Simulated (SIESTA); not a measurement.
Crystal: SiO2.

```
CELL_PARAMETERS angstrom
4.91656 0.00000 0.00000
-2.45828 4.25786 0.00000
0.00000 0.00000 5.43163
ATOMIC_POSITIONS crystal
Si 0.46880 0.00000 0.66667
Si 0.53120 0.53120 0.00000
Si 0.00000 0.46880 0.33333
O 0.73144 0.14454 0.45218
O 0.85546 0.58690 0.11885
O 0.41310 0.26856 0.78551
O 0.26856 0.41310 0.21449
O 0.58690 0.85546 0.88115
O 0.14454 0.73144 0.54782
```

The cell comes from a database or a generator and needn't be the stable form of this composition.

* Program: SIESTA 5.4.2
* Task: single point
* Functional: PBE
* Potentials or basis: PseudoDojo 0.4 standard (PBE files)
* Basis: DZP (energy shift 0.003 Ry)
* Grid cutoff: 800 Ry
* Energy shift: 0.003 Ry
* k mesh: 6 × 6 × 5
* Occupations: fermi-dirac, width 0.05 eV
* Spin: no spin polarisation

On this cell: pressure 7.7 GPa; largest force 0.655 eV/Å; band gap on the k mesh 6.03 eV, indirect (least direct gap 6.34 eV).

The same run follows on a disturbed copy (atoms moved at random, drawn with an rms of 0.05 Å):

```
Si O
1.0
     4.91656    0.00000    0.00000
    -2.45828    4.25786    0.00000
     0.00000    0.00000    5.43163
Si O
3 6
Direct
  0.46275 0.00081 0.65838
  0.54026 0.53192 0.00870
  0.99486 0.46168 0.32975
  0.72974 0.14584 0.45459
  0.86388 0.58409 0.12448
  0.40572 0.25796 0.78498
  0.27477 0.41722 0.21532
  0.59150 0.86766 0.87807
  0.15500 0.74249 0.55810
```

**Question.** What does the disturbed cell give?

**Answer.** The energy moves by +80.4 meV/atom; pressure 9.4 GPa; largest force 7.000 eV/Å; band gap on the k mesh 5.67 eV, indirect (least direct gap 5.89 eV).

Forces in eV/Å, atoms in the order of the input:
```
Si   2.583  1.445  2.813
Si  -1.175  0.863 -3.478
Si   2.014  1.140  3.204
O    1.122  0.056 -1.327
O   -1.293  1.367 -1.956
O   -1.210  2.541  1.610
O   -0.259 -0.702  1.089
O    1.526 -1.610  1.516
O   -3.308 -5.101 -3.469
```

Stress tensor (GPa, compression positive):
```
14.41  4.32  1.20
 4.32  6.42 -2.22
 1.20 -2.22  7.50
```

Caveats: an odd mesh through Γ misses points on the zone boundary, where band edges often lie; the basis of atomic orbitals isn't converged, which shifts pressures, moduli and gaps.

Cost: of two timed runs behind this (PBE single point; inputs of 9 atoms), the shorter needed 2 min of wall time and the longer 2.1 min, on one thread of Arm Neoverse V1. Launch command: `siesta < SiO2.fdf > SiO2.out 2>&1`. The hosts were shared with other jobs.
